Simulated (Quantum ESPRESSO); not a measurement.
TiClO under changes of volume

One of the cells (17.144 Å³/atom); the others are scaled copies at fixed shape and fractional positions:

```
CELL_PARAMETERS angstrom
3.38000 0.00000 0.00000
0.00000 3.79000 0.00000
0.00000 0.00000 8.03000
ATOMIC_POSITIONS crystal
Ti 0.50000 0.00000 0.87800
Ti 0.00000 0.50000 0.12200
Cl 0.00000 0.00000 0.68000
Cl 0.50000 0.50000 0.32000
O 0.00000 0.00000 0.06500
O 0.50000 0.50000 0.93500
```

```yaml
Program: Quantum ESPRESSO 7.5
Functional: PBEsol
Potentials_or_basis: GBRV 1.5 PBEsol
Cutoff: 612 eV
Density_cutoff: 4898 eV
k_mesh: 8 × 7 × 4
Occupations: fermi-dirac, width 0.05 eV
Spin: no spin polarisation
```

```csv
volume (Å³/atom),energy over the lowest point (meV/atom),pressure (GPa)
16.116,?,?
16.459,3.61,3.0
16.801,0.00,0.5
17.144,1.45,-1.8
17.487,7.46,-3.8
17.830,17.56,-5.6
18.173,31.33,-7.2
```

Problem. What does the run at 16.116 Å³/atom give?

Solution. Energy over the lowest point 12.86 meV/atom; pressure 5.7 GPa.

Worked out: A Birch-Murnaghan fit of order 3 (a polynomial in V^(-2/3)) to the other rows has its minimum at 16.87 Å³/atom with B0 = V·E''(V) = 114 GPa and B' = 4.3 at fixed shape and positions, which overstates the stiffness. It gives 12.89 meV/atom at 16.116 Å³/atom, against the run's 12.86, and -dE/dV = 5.8 GPa, against 5.7.

Energies are extrapolated to zero smearing.

Caveats: this functional lacks dispersion, which binds the layers, so the pressure and a relaxed spacing across them are unreliable (some runs).

Cost: 7 timed runs behind this (PBEsol single point; inputs of 6 atoms) needed 2.4 to 2.7 min of wall time each (median 2.4 min), on 2 MPI ranks of Arm Neoverse N1. Launch command: `OMP_NUM_THREADS=1 mpirun -n 2 pw.x -nk 2 -in pw.in > pw.out`. The hosts were shared with other jobs, which can slow a run.
